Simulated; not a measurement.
Crystal: EuMg2Bi2.

```xyz
5
Lattice="4.7716 0.0000 0.0000 -2.3858 4.1323 0.0000 0.0000 0.0000 7.8365" Properties=species:S:1:pos:R:3 pbc="T T T"
Bi    0.0000    2.7549    5.8780
Bi    2.3858    1.3774    1.9585
Eu    0.0000    0.0000    0.0000
Mg    0.0000    2.7549    2.9183
Mg    2.3858    1.3774    4.9182
```

Alike in all runs: program unnamed; functional PBE; potentials or basis built-in PAW; cutoff 420 eV (not typed: the program's choice for these potentials); k mesh 7 × 7 × 4; occupations fermi-dirac, width 0.05 eV.

Starts and where they ended:

| start | free energy over the lowest (meV/atom) | net moment (μB) | site or absolute moments (μB) | gap |
| --- | --- | --- | --- | --- |
| collinear spin, random start of up to 2.24 μB | 0.0 | 7.00 | Bi -0.02; Eu +6.89; Mg -0.01 | none (metal or under the smearing width) |
| collinear spin, ferromagnetic start of up to 7 μB | 0.0 | 7.00 | Bi -0.02; Eu +6.89; Mg -0.01 | none (metal or under the smearing width) |
| no spin polarisation | 1460.3 | - | - | none (metal or under the smearing width) |

Allowing spin polarisation gains 1460 meV/atom. A still lower state may exist.

Caveats: spin-orbit coupling is left out, which moves the levels of the heavy elements; without U or exact exchange the f levels are misplaced, which can close gaps and shift moments and volumes.

Time and hardware: 3 timed runs behind this (PBE single point; inputs of 5 atoms) needed 21 to 58 s of wall time each, on 2 threads of Arm Neoverse V2. Launch command: `dft run input.yaml --threads 2 --pin off --max-ram 5632MiB --backend cpu --events-out ev --progress --plain --runs-dir out`. The hosts were shared, so the times are rough. The program was a development build.
